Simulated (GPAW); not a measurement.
Here is a GPAW 26.7.0 calculation.

File run.py:

```python
import spglib
from ase import Atoms
from ase.eos import EquationOfState
from ase.io import Trajectory, read
from ase.units import GPa
from gpaw import GPAW, PW

atoms = read('HgTe.cif')
cell, positions, numbers = spglib.find_primitive(
    (atoms.cell[:], atoms.get_scaled_positions(), atoms.numbers), symprec=1e-4)
atoms = Atoms(numbers, cell=cell, scaled_positions=positions, pbc=True)

traj = Trajectory('eos.traj', 'w')
volumes, energies = [], []
for x in [0.94, 0.96, 0.98, 1.0, 1.02, 1.04, 1.06]:
    a = atoms.copy()
    a.set_cell(atoms.cell * x**(1 / 3), scale_atoms=True)
    calc = GPAW(mode=PW(600),
                xc='MGGA_X_REVTPSS+MGGA_C_REVTPSS',
                kpts={'size': (6, 6, 6), 'gamma': True},
                occupations={'name': 'fermi-dirac', 'width': 0.05},
                nbands=18,
                convergence={'density': 1e-05, 'energy': 1e-05},
                eigensolver='davidson',
                maxiter=150,
                txt=f'eos-{x:.2f}.txt')
    a.calc = calc
    energies.append(a.get_potential_energy(force_consistent=True))
    volumes.append(a.get_volume())
    p = -a.get_stress()[:3].mean() / GPa
    calc.write(f'eos-{x:.2f}.gpw')
    traj.write(a)
    print(f'{x:.2f} {volumes[-1]:10.4f} A^3 {energies[-1]:14.6f} eV {p:9.3f} GPa', flush=True)

v0, e0, B = EquationOfState(volumes, energies, eos='birchmurnaghan').fit()
print(f'V0 = {v0:.4f} A^3, E0 = {e0:.6f} eV, B0 = {B / GPa:.2f} GPa')
```

The input HgTe.cif:

```cif
data_HgTe
_cell_length_a 6.42900000
_cell_length_b 6.42900000
_cell_length_c 6.42900000
_cell_angle_alpha 90.00000000
_cell_angle_beta 90.00000000
_cell_angle_gamma 90.00000000
_space_group_name_H-M_alt 'F-43m'
_space_group_name_Hall 'F -4 2 3'
_space_group_IT_number 216
loop_
_space_group_symop_operation_xyz
'x,y,z'
'y,-x,-z'
'-x,-y,z'
'-y,x,-z'
'x,-y,-z'
'y,x,z'
'-x,y,-z'
'-y,-x,z'
'z,x,y'
'-z,y,-x'
'z,-x,-y'
'-z,-y,x'
'-z,x,-y'
'z,y,x'
'-z,-x,y'
'z,-y,-x'
'y,z,x'
'-x,-z,y'
'-y,z,-x'
'x,-z,-y'
'-y,-z,x'
'x,z,y'
'y,-z,-x'
'-x,z,-y'
'x,y+1/2,z+1/2'
'y,-x+1/2,-z+1/2'
'-x,-y+1/2,z+1/2'
'-y,x+1/2,-z+1/2'
'x,-y+1/2,-z+1/2'
'y,x+1/2,z+1/2'
'-x,y+1/2,-z+1/2'
'-y,-x+1/2,z+1/2'
'z,x+1/2,y+1/2'
'-z,y+1/2,-x+1/2'
'z,-x+1/2,-y+1/2'
'-z,-y+1/2,x+1/2'
'-z,x+1/2,-y+1/2'
'z,y+1/2,x+1/2'
'-z,-x+1/2,y+1/2'
'z,-y+1/2,-x+1/2'
'y,z+1/2,x+1/2'
'-x,-z+1/2,y+1/2'
'-y,z+1/2,-x+1/2'
'x,-z+1/2,-y+1/2'
'-y,-z+1/2,x+1/2'
'x,z+1/2,y+1/2'
'y,-z+1/2,-x+1/2'
'-x,z+1/2,-y+1/2'
'x+1/2,y,z+1/2'
'y+1/2,-x,-z+1/2'
'-x+1/2,-y,z+1/2'
'-y+1/2,x,-z+1/2'
'x+1/2,-y,-z+1/2'
'y+1/2,x,z+1/2'
'-x+1/2,y,-z+1/2'
'-y+1/2,-x,z+1/2'
'z+1/2,x,y+1/2'
'-z+1/2,y,-x+1/2'
'z+1/2,-x,-y+1/2'
'-z+1/2,-y,x+1/2'
'-z+1/2,x,-y+1/2'
'z+1/2,y,x+1/2'
'-z+1/2,-x,y+1/2'
'z+1/2,-y,-x+1/2'
'y+1/2,z,x+1/2'
'-x+1/2,-z,y+1/2'
'-y+1/2,z,-x+1/2'
'x+1/2,-z,-y+1/2'
'-y+1/2,-z,x+1/2'
'x+1/2,z,y+1/2'
'y+1/2,-z,-x+1/2'
'-x+1/2,z,-y+1/2'
'x+1/2,y+1/2,z'
'y+1/2,-x+1/2,-z'
'-x+1/2,-y+1/2,z'
'-y+1/2,x+1/2,-z'
'x+1/2,-y+1/2,-z'
'y+1/2,x+1/2,z'
'-x+1/2,y+1/2,-z'
'-y+1/2,-x+1/2,z'
'z+1/2,x+1/2,y'
'-z+1/2,y+1/2,-x'
'z+1/2,-x+1/2,-y'
'-z+1/2,-y+1/2,x'
'-z+1/2,x+1/2,-y'
'z+1/2,y+1/2,x'
'-z+1/2,-x+1/2,y'
'z+1/2,-y+1/2,-x'
'y+1/2,z+1/2,x'
'-x+1/2,-z+1/2,y'
'-y+1/2,z+1/2,-x'
'x+1/2,-z+1/2,-y'
'-y+1/2,-z+1/2,x'
'x+1/2,z+1/2,y'
'y+1/2,-z+1/2,-x'
'-x+1/2,z+1/2,-y'
loop_
_atom_site_label
_atom_site_type_symbol
_atom_site_symmetry_multiplicity
_atom_site_Wyckoff_symbol
_atom_site_fract_x
_atom_site_fract_y
_atom_site_fract_z
_atom_site_occupancy
Hg1 Hg 4 a 0.0000000000 0.0000000000 0.0000000000 1
Te1 Te 4 c 0.2500000000 0.2500000000 0.2500000000 1
```

Potentials or basis: GPAW PAW data sets (gpaw-data 1.2.1), pw.

The run is started by

```console
$ OMP_NUM_THREADS=1 python run.py
```

Task: What does it give for the equilibrium volume?

Result: 35.48 Å³/atom (rough: see the caveat).

Task: Predict the bulk modulus.

Result: 38 GPa (rough).

Energy against volume, from the lowest point:
```tsv
volume (Å³/atom)	energy (meV/atom)
31.223	78.40
31.887	53.39
32.551	33.90
33.215	19.32
33.880	9.13
34.544	2.83
35.208	0.00
```

Caveat: the minimum lies near or beyond the end of the volumes run; the PAW data sets were made with another functional, which shifts forces and pressure a little. The run has no spin-orbit coupling, so splittings on Hg, Te are missing.

Run time: the revTPSS equation of state behind this (2 atoms in its input) needed 9.2 min (wall time) on one thread of Arm Neoverse V1. The host was shared with other jobs, which can slow a run.
